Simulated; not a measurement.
All cells below were computed with r2SCAN (plane-wave PAW, no spin polarisation, atoms fixed as given).

Question: Which of them gave these results: no gap, pressure 7.5 GPa, largest force 0.00 eV/Å, largest positive Bader charge +0.00 e?
A.
K4Br2O (500 eV, 5×5×5 mesh on the cell that ran, as a rule the primitive one, methfessel-paxton 0.0253 eV)
```
K O Br
1.0
     0.00000    5.14969    0.00000
     5.14969    0.00000    0.00000
     2.57484    2.57484   -8.27103
K O Br
4 1 2
Direct
  0.50000 0.00000 0.00000
  0.00000 0.50000 0.00000
  0.15530 0.15530 0.68940
  0.84470 0.84470 0.31060
  0.00000 0.00000 0.00000
  0.35390 0.35390 0.29220
  0.64610 0.64610 0.70780
```
B.
As (500 eV, 10×10×6 mesh on the cell that ran, as a rule the primitive one, methfessel-paxton 0.0222 eV)
```cif
data_structure
_symmetry_space_group_name_H-M 'P6_3/mmc'
_symmetry_Int_Tables_number 194
_cell_length_a 2.9444
_cell_length_b 2.9444
_cell_length_c 4.7080
_cell_angle_alpha 90.000
_cell_angle_beta 90.000
_cell_angle_gamma 120.000
_cell_volume 35.35
loop_
_atom_site_label
_atom_site_type_symbol
_atom_site_symmetry_multiplicity
_atom_site_Wyckoff_symbol
_atom_site_fract_x
_atom_site_fract_y
_atom_site_fract_z
_atom_site_occupancy
As1 As 2 c 0.33333 0.66667 0.25000 1
```
C.
RuCl3 (500 eV, 7×7×6 mesh on the cell that ran, as a rule the primitive one, fermi-dirac 0.0239 eV)
```
Cl Ru
1.0
     6.12258    0.00000    0.00000
    -3.06129    5.30231    0.00000
     0.00000    0.00000    5.65076
Cl Ru
6 2
Direct
  0.31000 0.00000 0.25000
  0.31000 0.31000 0.75000
  0.00000 0.31000 0.25000
  0.69000 0.00000 0.75000
  0.69000 0.69000 0.25000
  0.00000 0.69000 0.75000
  0.00000 0.00000 0.00000
  0.00000 0.00000 0.50000
```

Answer: B. The others gave RuCl3: no gap, -0.5 GPa; K4Br2O: gap 1.40 eV, -0.1 GPa.

Origins: As, a known structure type with other elements, at an estimated volume; RuCl3, a database entry at a rescaled volume; K4Br2O, a database entry at a rescaled volume. Caveats for one or more cells: many states at the Fermi level without spin polarisation, so a magnetic state may lie lower; correlation that this level lacks may open a gap in such a compound.

Run times: 3 timed runs behind this (inputs of 2 to 8 atoms) needed 21 s to 2.5 min of wall time each, on one thread (processor not recorded). The program was a development build.
